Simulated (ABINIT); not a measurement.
# TlCl (Pm-3m) in ABINIT: settings compared, part 2 of 2

ABINIT 10.8.3 (patched build). Earlier steps stand in the parts before.

## Step 3: Single point, PBE-EpsX

run.abi reads:

```
# Pseudopotentials
pp_dirpath "./"
pseudos "81_Tl_13_3.0_3.2_pbe_n_v1.0.psp8, 17_Cl_7_1.9_1.9_pbe_n_v1.0.psp8"

# Structure
acell 3.834 3.834 3.834 Angstrom
rprim
     1.0000000000     0.0000000000     0.0000000000
     0.0000000000     1.0000000000     0.0000000000
     0.0000000000     0.0000000000     1.0000000000
ntypat 2
znucl 81 17
natom 2
typat 1 2
xred
     0.0000000000     0.0000000000     0.0000000000
     0.5000000000     0.5000000000     0.5000000000

# Plane-wave basis
ecut 18.0

# k points
kptopt 1
ngkpt 6 6 6
nshiftk 1
shiftk 0.0 0.0 0.0

# Exchange and correlation
ixc 41
hyb_mixing 0.1919
fockdownsampling 2 2 2

# Bands and occupations
nband 12
occopt 1

# SCF cycle
nstep 60
diemac 6.0
toldfe 1.0e-7

# Output
iomode 3
prtwf 0
prtden 0
prteig 0
prtebands 0
enunit 1
```

Potentials or basis: SPMS NC PBE v1.0.

On the command line:

```
$ mpirun --bind-to none -np 4 abinit run.abi > log 2>&1
```

run.abo:

```text
.Version 10.8.3 of ABINIT
 Symmetries : space group Pm -3 m (#221); Bravais cP (primitive cubic)
================================================================================
 Values of the parameters that define the memory need of the present run
     intxc =       0    ionmov =       0      iscf =       7    lmnmax =       6
     lnmax =       6     mgfft =      30  mpssoang =       3    mqgrid =    3001
     natom =       2  nloc_mem =       1    nspden =       1   nspinor =       1
    nsppol =       1      nsym =      48    n1xccc =    2501    ntypat =       2
    occopt =       1   xclevel =       2
       mpw =        1409          nfft =       27000          nkpt =          20
================================================================================
================================================================================

--------------------------------------------------------------------------------
------------- Echo of variables that govern the present computation ------------
--------------------------------------------------------------------------------
 -outvars: echo values of preprocessed input variables --------
            acell      7.2452099667E+00  7.2452099667E+00  7.2452099667E+00 Bohr
              amu      2.04383300E+02  3.54527000E+01
           diemac      6.00000000E+00
             ecut      1.80000000E+01 Hartree
           enunit           1
 fockdownsampling           2       2       2
   hyb_mixing          1.9190000000E-01
              ixc          41
         kptrlatt        6    0    0      0    6    0      0    0    6
          kptrlen      4.34712598E+01
            natom           2
            nband          12
          nbandhf          10
            ngfft          30      30      30
             nkpt          20
           nkpthf          27
            nstep          60
             nsym          48
           ntypat           2
        optforces           0
        optstress           0
           prtden           0
        prtebands           0
           prteig           0
            prtwf           0
          spgroup         221
           toldfe      1.00000000E-07 Hartree
            typat      1  2
          usefock           1
           xangst      0.0000000000E+00  0.0000000000E+00  0.0000000000E+00
                       1.9170000000E+00  1.9170000000E+00  1.9170000000E+00
            xcart      0.0000000000E+00  0.0000000000E+00  0.0000000000E+00
                       3.6226049834E+00  3.6226049834E+00  3.6226049834E+00
             xred      0.0000000000E+00  0.0000000000E+00  0.0000000000E+00
                       5.0000000000E-01  5.0000000000E-01  5.0000000000E-01
            znucl       81.00000   17.00000

================================================================================

 chkinp: Checking input parameters for consistency.

================================================================================
== DATASET  1 ==================================================================

--- !DatasetInfo
iteration_state: {dtset: 1, }
dimensions: {natom: 2, nkpt: 20, mband: 12, nsppol: 1, nspinor: 1, nspden: 1, mpw: 1409, }
cutoff_energies: {ecut:  18.0, pawecutdg:  -1.0, }
electrons: {nelect:   2.00000000E+01, charge:   0.00000000E+00, occopt:   1.00000000E+00, tsmear:   1.00000000E-02, }
meta: {optdriver: 0, ionmov: 0, optcell: 0, iscf: 7, paral_kgb: 0, }
...

 Exchange-correlation functional for the present dataset will be:
  PBE0 with alpha=0.25

 Real(R)+Recip(G) space primitive vectors, cartesian coordinates (Bohr,Bohr^-1):
 R(1)=  7.2452100  0.0000000  0.0000000  G(1)=  0.1380222  0.0000000  0.0000000
 R(2)=  0.0000000  7.2452100  0.0000000  G(2)=  0.0000000  0.1380222  0.0000000
 R(3)=  0.0000000  0.0000000  7.2452100  G(3)=  0.0000000  0.0000000  0.1380222
 Unit cell volume ucvol=  3.8032330E+02 bohr^3
 Angles (23,13,12)=  9.00000000E+01  9.00000000E+01  9.00000000E+01 degrees

 getcut: wavevector=  0.0000  0.0000  0.0000  ngfft=  30  30  30
         ecut(hartree)=     18.000   => boxcut(ratio)=   2.16805

--- Pseudopotential description ------------------------------------------------
- pspini: atom type   1  psp file is ./81_Tl_13_3.0_3.2_pbe_n_v1.0.psp8
    8   11    2    4       600   0.00000      pspcod,pspxc,lmax,lloc,mmax,r2well
    5.99000000000000    7.00000000000000    0.00000000000000   rchrg,fchrg,qchrg
     nproj     2     2     2
     extension_switch     1

- pspini: atom type   2  psp file is ./17_Cl_7_1.9_1.9_pbe_n_v1.0.psp8
    8   11    2    4       600   0.00000      pspcod,pspxc,lmax,lloc,mmax,r2well
    5.99000000000000    8.00000000000000    0.00000000000000   rchrg,fchrg,qchrg
     nproj     2     2     2
     extension_switch     1

   1.32545806E+03                                ecore*ucvol(ha*bohr**3)
--------------------------------------------------------------------------------

================================================================================

--- !BeginCycle
iteration_state: {dtset: 1, }
solver: {iscf: 7, nstep: 60, nline: 4, wfoptalg: 0, }
tolerances: {toldfe: 1.00E-07, }
...

     iter   Etot(hartree)      deltaE(h)  residm     vres2
 ETOT  1  -70.593627107058    -7.059E+01 1.585E-01 2.968E+01
 ETOT  2  -72.246177668300    -1.653E+00 2.017E-04 2.593E+01
 ETOT  3  -72.260756084183    -1.458E-02 4.913E-04 6.438E+00
 ETOT  4  -72.263852964428    -3.097E-03 1.429E-04 6.531E-01
 ETOT  5  -72.264445753244    -5.928E-04 6.744E-05 2.959E-02
 ETOT  6  -72.264425144017     2.061E-05 7.726E-05 5.533E-02
 ETOT  7  -72.264454094917    -2.895E-05 1.202E-04 3.815E-04
 ETOT  8  -72.264455589430    -1.495E-06 7.169E-05 3.731E-04
 ETOT  9  -72.264454392478     1.197E-06 1.447E-04 7.567E-05
 ETOT 10  -72.264454141292     2.512E-07 1.072E-04 1.194E-07
 ETOT 11  -72.264454230868    -8.958E-08 1.480E-04 7.874E-07
 ETOT 12  -72.264454292393    -6.152E-08 1.056E-04 2.884E-07

 At SCF step   12, etot is converged :
  for the second time, diff in etot=  6.152E-08 < toldfe=  1.000E-07

--- !ResultsGS
iteration_state: {dtset: 1, }
comment   : Summary of ground state results
lattice_vectors:
- [  7.2452100,   0.0000000,   0.0000000, ]
- [  0.0000000,   7.2452100,   0.0000000, ]
- [  0.0000000,   0.0000000,   7.2452100, ]
lattice_lengths: [   7.24521,    7.24521,    7.24521, ]
lattice_angles: [ 90.000,  90.000,  90.000, ] # degrees, (23, 13, 12)
lattice_volume:   3.8032330E+02
convergence: {deltae: -6.152E-08, res2:  2.884E-07, residm:  1.056E-04, diffor:  0.000E+00, }
etotal    :  -7.22644543E+01
entropy   :   0.00000000E+00
fermie    :   1.57920502E-02
cartesian_stress_tensor: null
pressure_GPa: null
xred      :
- [  0.0000E+00,   0.0000E+00,   0.0000E+00, Tl]
- [  5.0000E-01,   5.0000E-01,   5.0000E-01, Cl]
cartesian_forces: null
force_length_stats: {min: null, max: null, mean: null, }
...

 Integrated electronic density in atomic spheres:
 ------------------------------------------------
 Atom  Sphere_radius  Integrated_density
    1        2.00000          9.17114174
    2        2.00000          5.03715500
================================================================================

 ----iterations are completed or convergence reached----

 Mean square residual over all n,k,spin=   44.575E-08; max=  10.558E-05
 reduced coordinates (array xred) for    2 atoms
       0.000000000000      0.000000000000      0.000000000000
       0.500000000000      0.500000000000      0.500000000000

 cartesian coordinates (angstrom) at end:
    1      0.00000000000000     0.00000000000000     0.00000000000000
    2      1.91700000000000     1.91700000000000     1.91700000000000
 length scales=  7.245209966730  7.245209966730  7.245209966730 bohr
              =  3.834000000000  3.834000000000  3.834000000000 angstroms
 Fermi (or HOMO) energy (eV) =   0.42972   Average Vxc (eV)=  -7.97896
 Eigenvalues (   eV  ) for nkpt=  20  k points:
 kpt#   1, nband= 12, wtk=  0.00463, kpt=  0.0000  0.0000  0.0000 (reduced coord)
 -14.55255   -9.74259   -9.74259   -9.47118   -9.47118   -9.47118   -4.49430   -1.42053
  -1.42053   -1.42053    9.41500    9.45443
 prteigrs : prtvol=0 or 1, do not print more k-points.

--- !EnergyTerms
iteration_state     : {dtset: 1, }
comment             : Components of total free energy in Hartree
kinetic             :  3.03024356279799E+01
hartree             :  1.13200465854654E+01
xc                  : -1.91945195561684E+01
Ewald energy        : -5.27578359069187E+01
psp_core            :  3.48508248512451E+00
local_psp           : -3.59563025109703E+01
non_local_psp+x     : -9.46336101690506E+00
total_energy        : -7.22644542923927E+01
...

--- !EnergyTermsDC
iteration_state     : {dtset: 1, }
comment             : '"Double-counting" decomposition of free energy'
band_energy         : -5.18815799615859E+00
Ewald energy        : -5.27578359069187E+01
psp_core            :  3.48508248512451E+00
xc_dc               : -1.78035237799423E+01
total_energy_dc     : -7.22644351978951E+01
...

== END DATASET(S) ==============================================================
================================================================================

 -outvars: echo values of variables after computation  --------
            acell      7.2452099667E+00  7.2452099667E+00  7.2452099667E+00 Bohr
           etotal     -7.2264454292E+01
            fcart      9.9999999999E+99  9.9999999999E+99  9.9999999999E+99
                       9.9999999999E+99  9.9999999999E+99  9.9999999999E+99
           strten      9.9999999999E+99  9.9999999999E+99  9.9999999999E+99
                       9.9999999999E+99  9.9999999999E+99  9.9999999999E+99
           xangst      0.0000000000E+00  0.0000000000E+00  0.0000000000E+00
                       1.9170000000E+00  1.9170000000E+00  1.9170000000E+00
             xred      0.0000000000E+00  0.0000000000E+00  0.0000000000E+00
                       5.0000000000E-01  5.0000000000E-01  5.0000000000E-01
 Calculation completed.
```

Run time: 3.4 min. Hardware: 4 MPI ranks of Arm Neoverse V1, shared host; peak memory 0.28 GiB.

Results:

| Item | Value |
| --- | --- |
| Free energy | -1966.4160 eV |
| Band gap on the k mesh | 2.96 eV, direct |
| Valence electrons inside the program's atomic spheres | Tl 9.17; Cl 5.04 |

Caveat: exact exchange is summed on a coarse mesh, which widens gaps by tenths of an eV; the potentials were made for another functional, which shifts forces and pressure; spin-orbit coupling is left out, which as a rule narrows the gap of such compounds by several tenths of an eV. A k mesh can miss the band edges.
